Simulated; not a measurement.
**CdTe: Be on a Cd site**

What does a Be on a Cd site cost in CdTe, and how do its neighbours move? It is set in a cell of 32 host atoms.

The COD entry's cell or inner coordinates are ideal or old and differ from later refinements, so a difference from it is no clean test against experiment.

Computed with an electronic-structure code (DFT PBE, scalar-relativistic, plane waves, PAW, unless a step's input says otherwise).

4 further runs of the same task are left out: 4 set aside as unsound or not needed.

### 1 The system as given

Symmetry: F-43m, No. 216, cubic system. Conventional cell: a = 6.617 Å, b = 6.617 Å, c = 6.617 Å, α = 90.00°, β = 90.00°, γ = 90.00°. Cd (site symmetry -43m) is surrounded by 4 Te at 2.87 Å. Te (site symmetry -43m) has 4 Cd at 2.87 Å as nearest neighbours.

As a file:

```cif
data_structure
_symmetry_space_group_name_H-M 'P 1'
_symmetry_Int_Tables_number 1
_cell_length_a 4.6792
_cell_length_b 4.6792
_cell_length_c 4.6792
_cell_angle_alpha 60.000
_cell_angle_beta 60.000
_cell_angle_gamma 60.000
_cell_volume 72.44
loop_
_atom_site_label
_atom_site_type_symbol
_atom_site_fract_x
_atom_site_fract_y
_atom_site_fract_z
_atom_site_occupancy
Cd1 Cd 0.00000 0.00000 0.00000 1
Te1 Te 0.25000 0.25000 0.25000 1
```

It is the result of an earlier relaxation at this level (volume 36.22 Å³/atom; gap on the mesh: 0.59 eV).

The perfect supercell (rows 1 -3 1; 1 1 -3; 1 1 1 in vectors of this cell) was computed beforehand with the same settings: E(σ→0) = -243765.4561 eV for 32 atoms, gap 2.17 eV on its own mesh.

### 2 The defect cell

The atom at (0.000, 0.000, 0.000) of the supercell is replaced. The other atoms start on their ideal sites. Its neighbours are 4 Te at 2.87 Å.

### 3 Relaxing the defect

Contents of input.yaml:

```yaml
crystal:
  lattice:
    - [-6.617373249, 6.617373249, -6.617373249]
    - [-6.617373249, -6.617373249, 6.617373249]
    - [6.617373249, 6.617373249, 6.617373249]
  atoms:
    - { symbol: Be, position: [0.0, 0.0, 0.0] }
    - { symbol: Cd, position: [0.75, 0.25, 0.0] }
    - { symbol: Cd, position: [0.75, 0.0, 0.25] }
    - { symbol: Cd, position: [0.5, 0.5, 0.0] }
    - { symbol: Cd, position: [0.5, 0.25, 0.25] }
    - { symbol: Cd, position: [0.5, 0.0, 0.5] }
    - { symbol: Cd, position: [0.25, 0.75, 0.0] }
    - { symbol: Cd, position: [0.25, 0.5, 0.25] }
    - { symbol: Cd, position: [0.25, 0.25, 0.5] }
    - { symbol: Cd, position: [0.25, 0.0, 0.75] }
    - { symbol: Cd, position: [0.0, 0.75, 0.25] }
    - { symbol: Cd, position: [0.0, 0.5, 0.5] }
    - { symbol: Cd, position: [0.0, 0.25, 0.75] }
    - { symbol: Cd, position: [0.75, 0.75, 0.5] }
    - { symbol: Cd, position: [0.75, 0.5, 0.75] }
    - { symbol: Cd, position: [0.5, 0.75, 0.75] }
    - { symbol: Te, position: [0.0, 0.0, 0.25] }
    - { symbol: Te, position: [0.75, 0.25, 0.25] }
    - { symbol: Te, position: [0.75, 0.0, 0.5] }
    - { symbol: Te, position: [0.5, 0.5, 0.25] }
    - { symbol: Te, position: [0.5, 0.25, 0.5] }
    - { symbol: Te, position: [0.5, 0.0, 0.75] }
    - { symbol: Te, position: [0.25, 0.75, 0.25] }
    - { symbol: Te, position: [0.25, 0.5, 0.5] }
    - { symbol: Te, position: [0.25, 0.25, 0.75] }
    - { symbol: Te, position: [0.25, 0.0, 0.0] }
    - { symbol: Te, position: [0.0, 0.75, 0.5] }
    - { symbol: Te, position: [0.0, 0.5, 0.75] }
    - { symbol: Te, position: [0.0, 0.25, 0.0] }
    - { symbol: Te, position: [0.75, 0.75, 0.75] }
    - { symbol: Te, position: [0.75, 0.5, 0.0] }
    - { symbol: Te, position: [0.5, 0.75, 0.0] }
  host:
    lattice:
      - [0.0, 3.3086866245, 3.3086866245]
      - [3.3086866245, 0.0, 3.3086866245]
      - [3.3086866245, 3.3086866245, 0.0]
    atoms:
      - { symbol: Cd, position: [0.0, 0.0, 0.0] }
      - { symbol: Te, position: [0.25, 0.25, 0.25] }
basis:
  ecutwfc: 420
  xc_grid: 2
kpoints:
  mp_grid: { grid: [2, 2, 2], shift: [0.5, 0.5, 0.5] }
hamiltonian:
  xc: pbe
scf:
  occupations: { method: gaussian, width: 0.01 }
output:
  forces: true
  stress: false
  eigenvalues: true
  charged_corrections: { defect_position: [0.0, 0.0, 0.0] }
  write_density: true
  write_potential: true
  elf: true
  volumetric_format: npy
relax:
  adjacent_minimum: "off"
  f_tol: 0.025
  max_steps: 60
```

Started as:

```bash
> dft run input.yaml --threads 8 --pin off --max-ram 22528MiB --backend cpu --events-out ev --progress --plain --runs-dir out
```

The log of the run (excerpt; [...] marks lines left out):

```text
Warning: RAYON_NUM_THREADS=8 ignored (pool sized by the plan → 8); use --threads N
[...]
Pseudopotentials: kind: paw
Pseudopotential: Be, paw, valence charge 2, recommended cutoff 420 eV (normal), Be.paw
Pseudopotential: Cd, paw, valence charge 20, recommended cutoff 420 eV (normal), Cd.paw
Pseudopotential: Te, paw, valence charge 16, recommended cutoff 420 eV (normal), Te.paw
Functional definition: PBE
[...]
Crystal: 32 atoms, lattice volume = 1159.089 Å³
Basis set: ecut = 420 eV, 22663 PW (Γ), exchange–correlation on 160×160×160 points (8 copies of the dense FFT grid, shifted against one another)
Bands: 335, of which v1, the nominal top of the filled ones, is band 279 counted from 1 (278 counted from 0)
Symmetry: 24 space group operations
Space group: I-43m (ITA 217), of the structure as read, at distance tolerance 1.1e-4 Å
k-points: 2 of 8 (time reversal used)
[...]
SCF iter   1: F=—  HF=-235602.308606 eV  |F-HF|=—  |Δ(HF+E_count)|=         —  Δρ=1.60e-3  dr2=9.07e-2  ethr=1.77e-3  ⟨swp⟩=6.5  Hψ=2494  notcnv=0  defer=13
[...]
relax step   1: F+E_penalty+E_count = -235602.29338769 eV  Δ(F+E_penalty+E_count) = +0.000e0 eV  max|allowed force component| = 6.589e-1 eV/Å  Δτ_max = 0.0000 Å  (6 SCF iters, dr2 threshold 1.56e-5 eV, accepted)
[...]
relax step   4: F+E_penalty+E_count = -235603.16120366 eV  Δ(F+E_penalty+E_count) = -2.921e-2 eV  max|allowed force component| = 1.483e-2 eV/Å  Δτ_max = 0.0425 Å  (5 SCF iters, dr2 threshold 4.21e-6 eV, accepted)
[...]
relax step   5: F+E_penalty+E_count = -235603.16120388 eV  Δ(F+E_penalty+E_count) = -2.122e-7 eV  max|allowed force component| = 1.484e-2 eV/Å  Δτ_max = 0.0000 Å  (3 SCF iters, accepted)
SCF converged after 3 iterations
Free energy (F): -235603.161204 eV
[...]
E sigma→0 (E₀):  -235603.161204 eV
Fermi energy:    7.088642 eV
[...]
--- Forces (eV/Å), atoms counted from 1 ---
  atom   1  Be     0.00000000     0.00000000     0.00000000
  atom   2  Cd     0.01483935     0.01012649    -0.01012649
  atom   3  Cd    -0.01012649    -0.01483935    -0.01012649
  atom   4  Cd     0.00000000    -0.00000000    -0.00000000
  atom   5  Cd     0.01012649    -0.01012649     0.01483935
  atom   6  Cd    -0.00000000     0.00000000     0.00000000
  atom   7  Cd     0.01483935    -0.01012649     0.01012649
  atom   8  Cd     0.01012649     0.01483935    -0.01012649
[...]
--- Band table (eV) ---
```

### 4 The log goes on: Be on a Cd site (a), charge +0, atoms relaxed at the host's cell

Output, continued (excerpt; [...] marks lines left out):

```text
[...]
--- Relaxed structure (5 steps of the walk, 5 accepted, 0 SCFs on fresh bases) ---
  F+E_penalty+E_count = -235603.16120388 eV   max|allowed force component| = 1.484e-2 eV/Å
  atoms:
    - { symbol: Be, position: [-8.396890918655435e-20, -7.577682048542677e-20, 1.5564968532141925e-19] }
    - { symbol: Cd, position: [0.7547192287016886, 0.24493728275579668, 0.0] }
    - { symbol: Cd, position: [0.7547192287016886, 0.0, 0.24493728275579668] }
    - { symbol: Cd, position: [0.5, 0.5, 1.5564968532141946e-19] }
    - { symbol: Cd, position: [0.4902180540541081, 0.24528077129831144, 0.24528077129831144] }
    - { symbol: Cd, position: [0.5, -7.577682048542765e-20, 0.5] }
    - { symbol: Cd, position: [0.24493728275579668, 0.7547192287016886, 0.0] }
    - { symbol: Cd, position: [0.24528077129831144, 0.4902180540541081, 0.24528077129831144] }
[...]
    - { symbol: Te, position: [0.5033426202887059, 0.5033426202887059, 0.2543797122157856] }
    - { symbol: Te, position: [0.5033426202887059, 0.2543797122157856, 0.5033426202887059] }
    - { symbol: Te, position: [0.49665737971129376, 0.0, 0.7510370919270793] }
    - { symbol: Te, position: [0.24896290807292037, 0.7456202877842143, 0.24896290807292037] }
    - { symbol: Te, position: [0.2543797122157856, 0.5033426202887059, 0.5033426202887059] }
    - { symbol: Te, position: [0.24896290807292037, 0.24896290807292037, 0.7456202877842143] }
    - { symbol: Te, position: [0.2215778932550514, 0.0, 0.0] }
    - { symbol: Te, position: [0.0, 0.7510370919270793, 0.49665737971129376] }
    - { symbol: Te, position: [0.0, 0.49665737971129376, 0.7510370919270793] }
    - { symbol: Te, position: [0.0, 0.2215778932550514, 0.0] }
    - { symbol: Te, position: [0.7784221067449486, 0.7784221067449486, 0.7784221067449486] }
    - { symbol: Te, position: [0.7510370919270793, 0.49665737971129376, 0.0] }
    - { symbol: Te, position: [0.49665737971129376, 0.7510370919270793, 0.0] }
```

It took 43 s on 8 threads of Intel Xeon 6975P-C (Granite Rapids), shared host; peak memory 3.8 GiB.

Relaxation path:

```csv
step,energy from step 1 (eV/cell),largest force component (eV/Å)
1,0.0000,0.6589
2,-0.6664,0.2710
3,-0.8386,0.1577
4,-0.8678,0.0148
5,-0.8678,0.0148
```

Step 1 is the start. Step 5 solves the same geometry again.

The largest move, 0.33 Å, is shared by several atoms, Te30 among them.

For the maps the cell is shifted so that the defect's site lies at its middle.

Density in a lattice plane of the grid's cell (edges 11.46 and 11.46 Å, at 0.500 of the third edge), which holds Be and Cd and Te.

Values in e/Å³, 12 rows by 12 columns:
```
 0.83  0.13  0.47  0.86  0.18  0.02  0.02  0.03  0.02  0.01  0.04  0.35
 0.02  0.03  0.12  0.59  0.35  0.09  0.26  0.25  0.05  0.01  0.02  0.04
 0.01  0.02  0.54 23.72  1.27  0.52 11.55  0.81  0.05  0.01  0.01  0.01
 0.01  0.04  0.36  1.28  0.16  0.68  3.68  0.27  0.03  0.05  0.05  0.02
 0.01  0.03  0.04  0.03  0.04  0.16  0.30  0.14  0.27  0.81  0.25  0.03
 0.01  0.01  0.01  0.01  0.02  0.11  0.04  0.30  3.68 11.55  0.26  0.02
 0.04  0.06  0.03  0.01  0.04  0.13  0.11  0.16  0.68  0.52  0.09  0.02
 0.73  0.43  0.06  0.01  0.03  0.04  0.02  0.04  0.16  1.27  0.35  0.18
16.81  0.59  0.04  0.01  0.01  0.01  0.01  0.03  1.28 23.72  0.59  0.86
 0.69  0.15  0.02  0.04  0.06  0.03  0.01  0.04  0.36  0.54  0.12  0.47
 0.86  0.35  0.15  0.59  0.43  0.06  0.01  0.03  0.04  0.02  0.03  0.13
26.58  0.86  0.69 16.81  0.73  0.04  0.01  0.01  0.01  0.01  0.02  0.83
```
Columns run along the first of these edges and rows up along the second, over one cell in 12 and 12 even steps from the bottom left corner. Atoms in the plane (fractional): Be at (0.50, 0.50), Cd at (0.25, 0.74), Cd at (0.00, 1.00), Cd at (0.74, 0.25), Te at (0.50, 0.72), Te at (0.25, 1.00), Te at (1.00, 0.25), Te at (0.72, 0.50).

ELF in the same plane.

Ten even steps from ' ' (0.00) to '@' (0.92):
```
++--::##++::..==**++..                    ..--++
::..--********##==..    ..::::..          ....::
..  ..--++==::......::==++****++::          ....
      ....::++++--::****++++**##--              
      ..::++@@##----**--  ..++**--              
      ..::++**==::**++..  ::++++..              
      ....::::..--##++==++****::..--++++==::    
      ..........::++##%%@@%%==--********##==..  
                  ::==**==::**%%++--::==**==..  
                  ..::    ::@@##::    ==**--    
                  ::--..  ++%%**--..==**++..    
==++++--..        ::----::--++##****##==::  ..--
********::        ......    ::++==::::::....++**
..::++**--                    ..::==**++::--##==
  ..++**::                    ..--##@@++::**++  
::++**==                    ....--++++::::##++::
****--..  ..--====--..        ....::::..--******
........--**********--          ....    ..--==--
++++::::##++::::++**--                    ....--
@@**::++**..    ++**::                    ..--**
```
Columns run along the first of these edges and rows up along the second, over one cell in 24 and 20 even steps from the bottom left corner. Atoms in the plane (fractional): Be at (0.50, 0.50), Cd at (0.25, 0.74), Cd at (0.00, 1.00), Cd at (0.74, 0.25), Te at (0.50, 0.72), Te at (0.25, 1.00), Te at (1.00, 0.25), Te at (0.72, 0.50).

Both are smooth fields of the valence electrons: close to the nuclei they are not physical.

Maxima of ELF outside the ion cores: 0.88 on the Be–Te line, 1.0 Å from Be; 0.71 beside Te, off the lines to its neighbours, 1.3 Å from Te; 0.70 on the Te–Cd line, 1.3 Å from Te.

### 5 Putting the energies together

| charge | E(defect cell) - E(host) (eV) | formation energy (eV) | moment over the host's (μB) | largest move (Å) | neighbours |
| --- | --- | --- | --- | --- | --- |
| 0 | 8162.295 | 0.61 | 0.00 | 0.33 | 4 Te at 2.54 Å |

Atoms are taken from and returned to the elements' standard states: Cd -8254.452 eV, Be -92.765 eV an atom at this level.

### 6 What came out

| quantity | value |
| --- | --- |
| formation energy, neutral | 0.61 eV |
| nearest atoms after relaxation, one image of each, neutral | 4 Te at 2.54 Å |

The neutral defect costs 0.61 eV against the elements. Spin polarisation was off in the neutral run, so a moment could not show there. A cell of 32 sites leaves finite-size errors of tenths of an eV, or more where the defect fills or empties host bands. A distortion of lower symmetry was not tried. Spin-orbit coupling is left out, which matters for the bands of Te.
